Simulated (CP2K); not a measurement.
## SiO2 in CP2K: the effect of functional

Crystal: SiO2.

```
CELL_PARAMETERS angstrom
4.91656 0.00000 0.00000
-2.45828 4.25786 0.00000
0.00000 0.00000 5.43163
ATOMIC_POSITIONS crystal
Si 0.46880 0.00000 0.66667
Si 0.53120 0.53120 0.00000
Si 0.00000 0.46880 0.33333
O 0.73144 0.14454 0.45218
O 0.85546 0.58690 0.11885
O 0.41310 0.26856 0.78551
O 0.26856 0.41310 0.21449
O 0.58690 0.85546 0.88115
O 0.14454 0.73144 0.54782
```

The cell comes from a database or a generator and needn't be the stable form of this composition.

Alike in all runs:

- Program: CP2K 2026.2
- Task: single point
- Potentials or basis: POTENTIAL_UZH Si GTH-PBE-q4, O GTH-PBE-q6; DZVP-MOLOPT-PBE-GTH basis
- Density cutoff: 11565 eV
- k mesh: 5 × 5 × 4
- Occupations: fermi-dirac, width 0.05 eV
- Spin: no spin polarisation

| functional | gap on the mesh (eV) | pressure (GPa) | largest force (eV/Å) |
| --- | --- | --- | --- |
| LDA | 6.31 | 4.0 | 0.43 |
| PBEsol | 6.41 | 4.7 | 0.41 |
| BLYP | ? | ? | ? |
| optB88-vdW | 6.56 | 3.7 | 0.37 |
| vdW-DF-cx | 6.54 | 4.2 | 0.42 |
| SCAN | 7.04 | 0.7 | 0.31 |

Problem. What does the run with functional BLYP give?

Solution. gap on the mesh 6.63 eV; pressure 6.6 GPa; largest force 0.26 eV/Å.

Caveats: the potentials were made for another functional, which shifts forces and pressure; an odd mesh through Γ misses points on the zone boundary, where band edges often lie; the basis of atomic orbitals isn't converged, which shifts pressures, moduli and gaps.

Runs at the PBE level aren't shown here.

Wall times with 9 atoms in the input: LDA single point, 1.7 min; PBEsol single point, 1.9 min; vdW-DF-cx single point, 2 min; optB88-vdW single point, 2.1 min; BLYP single point, 2.2 min; SCAN single point, 4.8 min. They ran on one thread of Intel Xeon 6975P-C (Granite Rapids). Launch command: `OMP_NUM_THREADS=1 cp2k.psmp -i sio2_scf.inp -o sio2_scf.out`. This isn't a like-for-like benchmark. The hosts were shared, so the times are rough.
